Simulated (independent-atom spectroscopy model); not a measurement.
**Cu₄O₃: X-ray fluorescence**

Material: Cu₄O₃, density 5.931 g/cm³ (from a cell in the Crystallography Open Database). Simulated primary fluorescence of a thick homogeneous sample (Sherman equation, xraylib cascade cross sections); no secondary enhancement or detector response. Only a fixed set of main lines is modelled (Kα, Kβ; from Sc Lℓ, Lη, Lα, Lβ1-4,6,15, Lγ1-3; from Gd Mα and Mβ, which are rough), and Siegbahn partners within 80 eV are merged at their weighted mean. Lines under 1 keV or 0.3 % are left out.

Input settings:

```yaml
task: "xrf"
elements: ["Cu", "O"]
counts: [4, 3]
density: 5.931   # g/cm^3
photon_energy: 15.0   # keV
incidence_angle: 30   # deg
take_off_angle: 60   # deg
```

Conditions: 15 keV photons, incidence 30°, take-off 60° from the surface.

```tsv
energy (keV)	assignment	relative intensity	depth (μm)
8.041	Cu Kα1,2	100.0	9.5
8.905	Cu Kβ1,3	14.4	10
```

The depth is the 1/e sampling depth of each line in this geometry.

No peak is listed for O: its lines are not excited, lie outside the range or fall under the cut.
